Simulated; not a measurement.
# Si (P6/mmm): further runs

Runs on Si. Level: PBE. Tasks: single point.

Program: an electronic-structure code. These are calculated values, not measurements. Logs are shortened: lines on timing, memory, paths and dates and some standing lists are left out, and cuts for length are marked.

### 1 Starting point

It takes space group P6/mmm (No. 191, hexagonal). Conventional cell: a = 2.621 Å, b = 2.621 Å, c = 2.466 Å, α = 90.00°, β = 90.00°, γ = 120.00°. Si (site symmetry 6/mmm) has 8 Si at 2.47 to 2.62 Å as nearest neighbours.

This isn't the form of Si at room conditions, which is diamond.

### 2 Single point, PBE

The input, input.yaml:

```yaml
crystal:
  lattice:
    - [2.6205428149, 0.0, 0.0]
    - [-1.3102714075, 2.2694566494, 0.0]
    - [0.0, 0.0, 2.46635439]
  atoms:
    - { symbol: Si, position: [0.0, 0.0, 0.0] }
hamiltonian:
  xc: pbe
  pseudopotentials: { kind: paw }
kpoints:
  mp_grid: { grid: [12, 12, 11] }
scf:
  occupations: { method: gaussian, width: 0.013 }
output:
  forces: true
  stress: true
  eigenvalues: true
```

Potentials or basis: built-in PAW.

Command:

```
> dft run input.yaml --threads 2 --pin off --max-ram 5632MiB --backend cpu --events-out ev --progress --plain --runs-dir out
```

Log:

```text
Warning: RAYON_NUM_THREADS=2 ignored (pool sized by the plan → 2); use --threads N
Engine: dft, aarch64-unknown-linux-gnu
Pseudopotentials: kind: paw
Pseudopotential: Si, paw, valence charge 4, recommended cutoff 420 eV (normal), Si.paw
Functional definition: PBE
  parameter kappa = 0.804
  parameter beta = 0.06672455060314922
  exchange = pbe_x(kappa = kappa, mu = beta*pi^2/3)
  correlation = pbe_c(beta = beta)
Crystal: 1 atoms, lattice volume = 14.668 Å³
Basis set: ecut = 420 eV, 279 PW (Γ), exchange–correlation on 36×36×36 points (8 copies of the dense FFT grid, shifted against one another)
Bands: 6, of which v1, the nominal top of the filled ones, is band 2 counted from 1 (1 counted from 0)
Symmetry: 24 space group operations
Space group: P6/mmm (ITA 191), of the structure as read, at distance tolerance 2.4e-5 Å
k-points: 114 of 1584
Non-local potential: Si, projectors of the file, l = 0: 2, l = 1: 2, l = 2: 2
PAW form: soft (Blöchl's): semilocal exchange-correlation on the pseudo side does not see the compensation charge
PAW one-centre angular grid: Si, 110 points (default); XC on 64 Gauss nodes
Initial density: superposition of atomic densities (neutral atoms: chi_scale 0, normalization atom), corrected by the library's trained network
Initial wavefunctions: pseudopotential atomic-orbital guess
Functional: x = pbe(κ = 0.804, μ = 0.2195149727645171), c = pbe(β = 0.06672455060314922)
SCF iter   1: F=—  HF=-635.505917 eV  |F-HF|=—  |Δ(HF+E_count)|=         —  Δρ=1.86e-3  dr2=4.26e-4  ethr=1.77e-3  ⟨swp⟩=5.9  Hψ=6675  notcnv=0
preconditioner: auto → none  [insulator: Δε(μ)=0.056 eV  Ē_g=13.905 eV  σ=0.013 eV  W_gap=0.54  n_scr=0 (ndim 8)  ℏωp=19.4 eV  f_vac=0.000  D(μ)=1.31/eV (n_scr^D=20)  ε∞_Penn≈2.9]
SCF iter   2: F=—  HF=-635.505867 eV  |F-HF|=—  |Δ(HF+E_count)|=   5.00e-5  Δρ=6.89e-4  dr2=4.51e-5  ethr=1.07e-5  ⟨swp⟩=2.3  Hψ=1885  notcnv=0
SCF iter   3: F=—  HF=-635.505858 eV  |F-HF|=—  |Δ(HF+E_count)|=   9.52e-6  Δρ=1.26e-4  dr2=1.14e-6  ethr=1.13e-6  ⟨swp⟩=1.5  Hψ=770  notcnv=0
iter 4 did not close the SCF: its close was put off for the readings that it lacked (scf_convergence_deferred on its scf_iter line)
SCF iter   4: F=-635.505859 eV  HF=-635.505859 eV  |F-HF|=1.35e-8  |Δ(HF+E_count)|=   8.09e-7  Δρ=1.38e-5  dr2=2.88e-8  ethr=2.86e-8  ⟨swp⟩=2.0  Hψ=876  notcnv=0
iter 5 did not close the SCF: its close was put off for the readings that it lacked (scf_convergence_deferred on its scf_iter line)
SCF iter   5: F=-635.505859 eV  HF=-635.505859 eV  |F-HF|=1.31e-9  |Δ(HF+E_count)|=   9.95e-9  Δρ=4.41e-6  dr2=2.86e-9  ethr=7.20e-10  ⟨swp⟩=1.1  Hψ=679  notcnv=0
SCF iter   6: F=-635.505859 eV  HF=-635.505859 eV  |F-HF|=2.39e-12  |Δ(HF+E_count)|=   1.10e-9  Δρ=2.15e-7  dr2=6.68e-12  ethr=7.15e-11  ⟨swp⟩=1.9  Hψ=2141  notcnv=0
SCF 1 converged in 6 iterations: F = -635.505859 eV  dr2 = 6.68e-12
SCF converged after 6 iterations
Free energy (F): -635.505859 eV
Harris-Foulkes:  -635.505859 eV  (|F-HF|=2.39e-12)
Internal energy: -635.505748 eV  (E = F + TS)
E sigma→0 (E₀):  -635.505803 eV
Entropy (-TS):   -0.000111 eV (-0.111 meV/atom)
Fermi energy:    10.203037 eV
--- Per-component energies (eV) ---
  E_band       = 18.553383
  E_kinetic    = 41.596781
  E_local      = -0.504146  (includes V_loc(G=0)·N_el)
  E_nonlocal   = 25.494902
  E_hartree    = 1.039720
  E_xc         = -56.059419
  E_vxc        = -47.930065  (∫ρ·V_xc dr)
  E_paw        = -512.456825  (= ΣΔE_a)
  E_vpaw       = -2.183541  (= ΣTr[D̂ρ^β])
  E_aug_tail   = 0.000006  (compensation charges beyond the density's cutoff)
  E_ewald      = -134.616768
  E_smearing   = -0.000111  (= −TS)
  E_closure    = 0.000000  (closes the sum)
  Σ components = -635.505859   (vs F -635.505859, Δ=0.00e0)
--- Forces (eV/Å), atoms counted from 1 ---
  atom   1  Si     0.00000000     0.00000000     0.00000000
  max |Σ_I F_I| component: 1.03e-33 eV/Å
--- Stress (GPa, compression-positive) ---
        1.317558      -0.000000       0.000000
       -0.000000       1.317558       0.000000
        0.000000       0.000000       6.581988
  P = ⅓ Tr σ = 3.0724 GPa (30.724 kbar)
--- Band table (eV; the first three rows and the last of 114) ---
  k-point 0: bands = ["-3.8950", "17.7452", "18.2503", "20.6220", "20.6220", "22.5048"]
  k-point 1: bands = ["-3.7014", "14.6227", "20.7731", "20.7731", "21.2852", "22.6592"]
  k-point 2: bands = ["-3.1236", "11.3844", "21.2249", "21.2249", "23.1073", "23.1073"]
  k-point 113: bands = ["8.8569", "9.2736", "9.2736", "11.7310", "14.3245", "14.3245"]
```

It took 0.45 s on 2 threads of Arm Neoverse V2, shared host; peak memory 0.25 GiB.

What came out:

```yaml
Free_energy: -635.5059 eV
Pressure: 3.1 GPa
Band_gap_on_the_k_mesh: none (metal or under the smearing width)
```

Stress tensor (GPa, compression positive):
```
1.32 0.00 0.00
0.00 1.32 0.00
0.00 0.00 6.58
```

### 3 Single point, PBE

Changes to input.yaml since step 2:

```diff
@@ -13,3 +13,3 @@
 scf:
-  occupations: { method: gaussian, width: 0.013 }
+  occupations: { method: gaussian, width: 0.014 }
 output:
@@ -18 +18,5 @@
   eigenvalues: true
+  write_density: true
+  write_potential: true
+  elf: true
+  volumetric_format: npy
```

Potentials or basis: built-in PAW.

Command:

```
> dft run input.yaml --threads 2 --pin off --max-ram 5632MiB --backend cpu --events-out ev --progress --plain --runs-dir out
```

It took 0.58 s on 2 threads of Arm Neoverse V2, shared host; peak memory 0.25 GiB.

The run converged. Its results:

- Free energy: -635.5059 eV
- Pressure: 3.1 GPa
- Band gap on the k mesh: none (metal or under the smearing width)

Stress tensor (GPa, compression positive):
```
1.32 0.00 0.00
0.00 1.32 0.00
0.00 0.00 6.58
```

Levels at points of the mesh, in eV from the Fermi level:
```
            k point  band 1  band 2  band 3  band 4  band 5  band 6
 (0.00, 0.00, 0.00)  -14.10    7.54    8.05   10.42   10.42   12.30
(0.00, -0.50, 0.00)   -7.59   -6.77    5.20    6.55   12.94   15.17
```

### 4 Single point, PBE

Changes to input.yaml since step 3:

```diff
@@ -13,3 +13,3 @@
 scf:
-  occupations: { method: gaussian, width: 0.014 }
+  occupations: { method: gaussian, width: 0.015 }
 output:
@@ -18,5 +18 @@
   eigenvalues: true
-  write_density: true
-  write_potential: true
-  elf: true
-  volumetric_format: npy
```

Command:

```
> dft run input.yaml --threads 2 --pin off --max-ram 5632MiB --backend cpu --events-out ev --progress --plain --runs-dir out
```

It took 0.45 s on 2 threads of Arm Neoverse V2, shared host; peak memory 0.25 GiB.

The run converged. Its results:

| Quantity | Value |
| --- | --- |
| Free energy | -635.5059 eV |
| Pressure | 3.1 GPa |
| Band gap on the k mesh | none (metal or under the smearing width) |

Stress tensor (GPa, compression positive):
```
1.32 0.00 0.00
0.00 1.32 0.00
0.00 0.00 6.58
```

Levels at points of the mesh, in eV from the Fermi level:
```csv
k point,band 1,band 2,band 3,band 4,band 5
"(0.00, 0.00, 0.00)",-14.10,7.54,8.05,10.42,10.42
"(0.00, -0.50, 0.00)",-7.59,-6.77,5.20,6.55,12.94
```

### 5 Overview

```csv
smearing,gap on the mesh (eV),pressure (GPa)
gaussian 0.013 eV,none,3.1
gaussian 0.014 eV,none,3.1
gaussian 0.015 eV,none,3.1
```

Alike in all rows: task single point; level PBE; potentials or basis built-in PAW; no spin polarisation; cell as given; k mesh 12 × 12 × 11; cutoff (eV) 420.

Every run on the cell as given and a fine mesh finds a metal.

Absolute energies hang on the potentials; compare differences alone.
